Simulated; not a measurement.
Which YAML input does this script hand to the engine? (Python API)

Script `run_dfpt.py`:
```python
"""Zone-centre and zone-boundary phonons of RuN by linear response."""

from pathlib import Path
import warnings

import dft as az
import numpy as np

warnings.simplefilter("ignore", az.DeckWarning)

vectors = np.array([
    [0.0, 2.28214, 2.28214],
    [2.28214, 0.0, 2.28214],
    [2.28214, 2.28214, 0.0],
])
system = (
    az.Lattice.of(vectors)
    .atom("Ru", (0.0, 0.0, 0.0))
    .atom("N", (0.75, 0.75, 0.75))
)

setup = system.calculation()
setup = setup.occupations("methfessel_paxton", width=50 * az.meV)
setup = setup.scf(tolerance=1e-08)
setup = setup.functional("lda")
setup = setup.kpoints(10, 10, 10)
setup = setup.phonons("dfpt", points=[(0, 0, 0), (0.5, 0, 0), (0.5, 0.5, 0.5)])
out = setup.run(runs_dir="runs")
ph = out.phonons

for q in ph.qpoints:
    print("q =", np.round(q.q_frac, 3), "1/cm:", " ".join(f"{w:.1f}" for w in q.omega_inv_cm))
```

```console
$ python run_dfpt.py
q = [0. 0. 0.] 1/cm: -0.0 0.0 0.0 517.5 517.5 517.5
q = [0.5 0.  0. ] 1/cm: 95.6 95.6 160.2 505.2 505.2 546.6
q = [0.5 0.5 0.5] 1/cm: 95.6 95.6 160.2 505.2 505.2 546.6
```

`input.yaml`:
```yaml
crystal:
  lattice:
    - [0.0, 2.28214, 2.28214]
    - [2.28214, 0.0, 2.28214]
    - [2.28214, 2.28214, 0.0]
  atoms:
    - { symbol: Ru, position: [0.0, 0.0, 0.0] }
    - { symbol: "N", position: [0.75, 0.75, 0.75] }
kpoints:
  mp_grid:
    grid: [10, 10, 10]
hamiltonian:
  xc: lda
scf:
  convergence:
    dr2_threshold: 1.0e-08
  occupations:
    method: methfessel_paxton
    width: 0.05
phonons:
  method: dfpt
  qpoints:
    - [0.0, 0.0, 0.0]
    - [0.5, 0.0, 0.0]
    - [0.5, 0.5, 0.5]
```

What to keep in mind:
- Spin is left out of this run.
- The cell isn't relaxed first, so the values belong to this volume.
- The mesh is modest for a metal, so energies can be off by several to tens of meV an atom and pressures by half a GPa or more; differences at equal mesh fare better.
- This cell is a computed structure, which may not be the phase found in nature.
- The structure is taken as given; imaginary modes can come from an unrelaxed or unstable start. Phonons of metals also depend on mesh and smearing.
- Run time: 33 s on 1 thread of Intel(R) Xeon(R) 6975P-C (Granite Rapids) (shared host), peak memory 0.64 GiB.

(Lines on the test bed's own set-up are left out of the output.)
